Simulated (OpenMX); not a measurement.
Crystal: InP.

```
In P
1.0
     4.16811    0.00000    0.00000
    -2.08406    3.60969    0.00000
     0.00000    0.00000    6.83999
In P
2 2
Direct
  0.33333 0.66667 0.00020
  0.66667 0.33333 0.50020
  0.33333 0.66667 0.37480
  0.66667 0.33333 0.87480
```

Measurements of this composition are mostly on another form, of space group No. 216.

Base run:

| Quantity | Value |
| --- | --- |
| Program | OpenMX 3.8.5 |
| Functional | PBE |
| Potentials or basis | OpenMX 2013 PBE set, In7.0-s3p2d2, P7.0-s2p2d1f1, grid cutoff 500 Ry |
| k mesh | 5 × 5 × 3 |
| Occupations | fermi-dirac, width 0.05 eV |
| Spin | no spin polarisation |

Its results: band gap on the k mesh 0.79 eV, direct; pressure 3.2 GPa; largest force 0.008 eV/Å.

The run is repeated on the same cell with these changes: dispersion from none to D4. What comes out?

Band gap on the k mesh 0.79 eV, direct; pressure 1.0 GPa; largest force 0.011 eV/Å.

Dispersion adds attraction, which lowers the pressure at fixed volume and, as a term added to the energy, leaves the levels alone.

Caveats: spin-orbit coupling is left out, which moves the levels of the heavy elements; the basis of atomic orbitals isn't converged, which shifts pressures, moduli and gaps.

Wall-clock times with 4 atoms in the input: PBE single point, 1.9 min; PBE+D4 single point, 2 min. They ran on one thread of Arm Neoverse V2. The times give a sense of scale, and aren't a controlled comparison. The hosts were shared with other jobs.
